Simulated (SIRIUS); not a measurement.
## GaS under changes of volume

One of the cells (22.912 Å³/atom); the others are scaled copies at fixed shape and fractional positions:

```
CELL_PARAMETERS angstrom
1.81376 1.04717 8.04222
-1.81376 1.04717 8.04222
0.00000 -2.09435 8.04222
ATOMIC_POSITIONS crystal
Ga 0.05082 0.05082 0.05082
Ga 0.94918 0.94918 0.94918
S 0.76195 0.76195 0.76195
S 0.23805 0.23805 0.23805
```

Measurements of this composition are mostly on another form, of space group No. 194.

* Program: SIRIUS 7.12.0
* Functional: PBEsol
* Potentials or basis: all-electron FP-LAPW
* Cutoff: 204 eV
* Basis: apw+lo standard
* k mesh: 9 × 9 × 9
* Occupations: fermi-dirac, width 0.05 eV
* Spin: no spin polarisation

```csv
volume (Å³/atom),energy over the lowest point (meV/atom),gap on the mesh (eV)
21.115,13.33,1.78
21.564,4.36,1.81
22.014,0.00,1.75
22.912,?,?
23.361,9.64,1.45
23.811,19.18,1.36
```

Q: What does the run at 22.912 Å³/atom give?

A: Energy over the lowest point 3.12 meV/atom; gap on the mesh 1.54 eV.

Worked out: A Birch-Murnaghan fit of order 3 (a polynomial in V^(-2/3)) to the other rows has its minimum at 22.27 Å³/atom with B0 = V·E''(V) = 68 GPa and B' = 4.6 at fixed shape and positions, which overstates the stiffness. It gives 3.04 meV/atom at 22.912 Å³/atom, against the run's 3.12. A parabola through the other rows of the gap, of slope -5.24 eV per unit of ln V there, gives 1.59 eV, against the run's 1.54.

Energies are extrapolated to zero smearing.

Caveats: an odd mesh through Γ misses points on the zone boundary, where band edges often lie. Spin-orbit coupling on Ga is left out.

Run times: 6 timed runs behind this (PBEsol equation of state; inputs of 4 atoms) took 3.1 to 3.8 min of wall time each (median 3.4 min), on 2 threads of Intel Xeon 6975P-C (Granite Rapids). The hosts were shared with other jobs.
